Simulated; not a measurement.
## Frozen normal mode in BP

Computed with DFT PBE, scalar-relativistic, plane waves, PAW. The runs took a 420 eV cutoff, a Γ-centred 12×12×10 mesh and Gaussian smearing (0.05 eV). No spin polarisation. Energies are free energies at this smearing, counted from the undisturbed cell; pressure is positive in compression.

The undisturbed cell (as given, not relaxed at this level; it stands at 1.1 GPa):

```xyz
4
Lattice="0.0000 -2.2690 -2.2690 -2.2690 0.0000 -2.2690 2.2690 2.2690 -4.5380" Properties=species:S:1:pos:R:3 pbc="T T T"
B     0.0000    0.0000   -4.5380
B     0.0000    0.0000    0.0000
P     1.1345    1.1345   -5.6725
P    -1.1345   -1.1345   -5.6725
```

A zone-centre mode of this cell is frozen in: each atom moves by x times its row below, so x is the largest displacement.
```
atom ux uy uz
  B1  -0.377  -0.377  -0.754
  B2   0.377   0.377   0.754
  P3   0.408   0.408   0.817
  P4  -0.408  -0.408  -0.817
```

| x (Å) | ΔE (meV/cell) | force along the mode (eV/Å) | pressure (GPa) | gap on the mesh (eV) |
| --- | --- | --- | --- | --- |
| -0.2000 | 302.7 | 3.07 | 0.2 | 0.80 |
| -0.1000 | 74.7 | 1.50 | 0.9 | 1.16 |
| 0.0000 | 0.0 | 0.00 | 1.1 | 1.24 |
| 0.0250 | 4.6 | -0.37 | 1.1 | 1.24 |
| 0.0500 | 18.6 | -0.75 | 1.1 | 1.23 |
| 0.0750 | 41.9 | -1.12 | 1.0 | 1.20 |
| 0.1250 | 117.1 | -1.89 | 0.7 | 1.10 |
| 0.1500 | 169.1 | -2.28 | 0.6 | 1.03 |
| 0.1750 | 231.0 | -2.67 | 0.4 | 0.93 |

By symmetry 0.2000 repeats -0.2000, -0.1500 repeats 0.1500, 0.1000 repeats -0.1000, -0.0500 repeats 0.0500 in energy, with the opposite slope along the path.

Cost: 9 runs of about 3.1 core-minutes in all, on AMD EPYC 7R43 (Zen 3) (shared hosts).